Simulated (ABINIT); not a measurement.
**SiC (Moissanite 3C): single point with PBEsol**

**Measured values to compare with.**

From “Insight into the structural, elastic and electronic properties of a new orthorhombic 6O-SiC polytype”, 2020, pmc:7200658, for a bulk crystal of SiC: band gap 2.4 eV (indirect).

Crystal: SiC (Moissanite 3C).

```
CELL_PARAMETERS angstrom
0.00000 2.17900 2.17900
2.17900 0.00000 2.17900
2.17900 2.17900 0.00000
ATOMIC_POSITIONS crystal
Si 0.00000 0.00000 0.00000
C 0.75000 0.75000 0.75000
```

```
Program             : ABINIT 10.8.3 (patched build)
Task                : single point
Functional          : PBEsol
Potentials or basis : PseudoDojo NC SR PBEsol v0.4.1 standard
Cutoff              : 1007 eV
k mesh              : 8 × 8 × 8
Occupations         : fermi-dirac, width 0.05 eV
Spin                : no spin polarisation
```

- Pressure: -0.4 GPa
- Band gap on the k mesh: 1.24 eV, indirect (least direct gap 4.46 eV)
- Valence electrons inside the program's atomic spheres: Si 1.93; C 4.21

Levels at points of the mesh, in eV from the valence-band top:
```tsv
k point	band 1	band 2	band 3	band 4	band 5	band 6	band 7	band 8
(0.00, 0.00, 0.00)	-15.44	0.00	0.00	0.00	6.17	7.24	7.24	7.24
(0.50, 0.00, 0.00)	-11.83	-8.61	-1.06	-1.06	5.36	7.14	7.14	9.92
(0.50, 0.50, 0.00)	-10.37	-7.85	-3.22	-3.22	1.24	4.20	13.92	13.92
```

Wall time 17 s on 1 thread of Intel(R) Xeon(R) Processor @ 2.70GHz, with other jobs on the host, peak memory 0.06 GiB.

Against the measured gap of SiC, 2.4 eV (indirect; quoted in “Insight into the structural, elastic and electronic properties of a new orthorhombic 6O-SiC polytype”, 2020, pmc:7200658), the calculated 1.24 eV is off by -1.16 eV. The value is that of PBEsol on a finite k mesh, which can miss the band edges, without temperature or zero-point motion. Semilocal functionals fall short of measured gaps as a rule.
